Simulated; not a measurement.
Li4NCl (R-3m) from a database structure, relaxed with r2SCAN, was run under altered settings. All numbers are computed, without spin polarisation but where a row says otherwise.

```yaml
crystal:
  lattice:
    - [1.81239, 1.04639, 6.57017]
    - [-1.81239, 1.04639, 6.57017]
    - [0.00000, -2.09277, 6.57017]
  atoms:
    - { symbol: Li, position: [0.90337, 0.90337, 0.90337] }
    - { symbol: Li, position: [0.09663, 0.09663, 0.09663] }
    - { symbol: Li, position: [0.65573, 0.65573, 0.65573] }
    - { symbol: Li, position: [0.34427, 0.34427, 0.34427] }
    - { symbol: N, position: [0.00000, 0.00000, 0.00000] }
    - { symbol: Cl, position: [0.50000, 0.50000, 0.50000] }
```

The base run's other keys:
```yaml
kpoints:
  mp_grid: { grid: [4, 4, 4] }
hamiltonian:
  xc: hse06
scf:
  occupations: { method: fixed }
  n_extra_bands: 5
```

It takes 13 iterations with 1449 plane waves at 420 eV and 13 k points, and leaves a mean stress of -0.32 GPa. The gap over this mesh is 2.837 eV. It ran on 4 threads of Intel(R) Xeon(R) Processor @ 2.50GHz (Skylake/Cascade Lake), with other jobs on the host.

Outcomes, with energy and stress as changes against the base:

| setting | outcome | ΔF (meV/atom) | Δ mean stress (GPa) | gap on the mesh (eV) | iterations | wall time |
| --- | --- | --- | --- | --- | --- | --- |
| PBE hybrid, exx coeff 0.3, omega 0.1 1/Å | converged | – | -0.3 | 3.440 | 15 | 35 s |
| basis.ecutwfc: 200 | converged, warned | +719 | +0.7 | 2.738 | 14 | 10 s |

A dash marks a value that wasn't obtained or can't be compared. Stress is positive in compression. The base took 30 s.

- PBE hybrid, exx coeff 0.3, omega 0.1 1/Å. That is 30 % exact exchange, screened with ω = 0.1 1/Å, against HSE06's 25 % screened at 0.208 1/Å. The mean stress moves by -0.3 GPa and the gap on the mesh by +0.603 eV (to 3.440). Totals of different functionals aren't comparable. The program warns that on this mesh the truncation of the exchange isn't bounded, so part of the change can be an error of the mesh.
- basis.ecutwfc: 200. 477 plane waves in place of 1449. The free energy moves by +719 meV an atom, the mean stress by +0.7 GPa and the gap on the mesh by -0.098 eV (to 2.738). The basis is too small: these are errors of the cutoff. Warned: cutoff below recommended.

The stress of a hybrid is loosely converged in these runs.
